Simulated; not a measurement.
**Energy landscape near a TiB structure**

Level of theory: DFT PBE, scalar-relativistic, plane waves, PAW.

Settings: cutoff 420 eV, Γ-centred mesh 16×16×16 on the computed 2-atom cell, Gaussian smearing of 0.10 eV; no spin polarisation.

Reference cell:

```yaml
crystal:
  lattice:
    - [0.00000, 2.10100, 2.10100]
    - [2.10100, 0.00000, 2.10100]
    - [2.10100, 2.10100, 0.00000]
  atoms:
    - { symbol: Ti, position: [0.75000, 0.75000, 0.75000] }
    - { symbol: B, position: [0.00000, 0.00000, 0.00000] }
```

Each variant moves atoms of this cell by the vectors given, if any (Å), and then applies a symmetric strain (tensor components, Cartesian axes). The reference cell isn't relaxed at this level. Energies are per atom at zero smearing, counted from the lowest variant. Pressure is positive in compression.

1. no strain; moves: B2 (0.000, 0.000, 0.150)
2. no strain; moves: Ti1 (0.000, 0.000, 0.150)
3. no strain; moves: Ti1 (-0.069, -0.068, 0.115)

Order the variants by energy, lowest first.

2 (0.0 meV/atom), 1 (0.0 meV/atom), 3 (25.1 meV/atom). Neighbours within 1 meV/atom are level.

Order them by pressure, highest first.

3 (121.05 GPa), 1 (120.88 GPa), 2 (120.88 GPa).

Time and hardware: 3 timed runs behind this (PBE single point; inputs of 2 atoms) took 9.9 to 26 s of wall time each, on one thread (processor not recorded). Launch command: `dft run input.yaml --threads 1 --pin off --max-ram 1331MiB --backend cpu --events-out ev --progress --plain --runs-dir out`. The program was a development build.
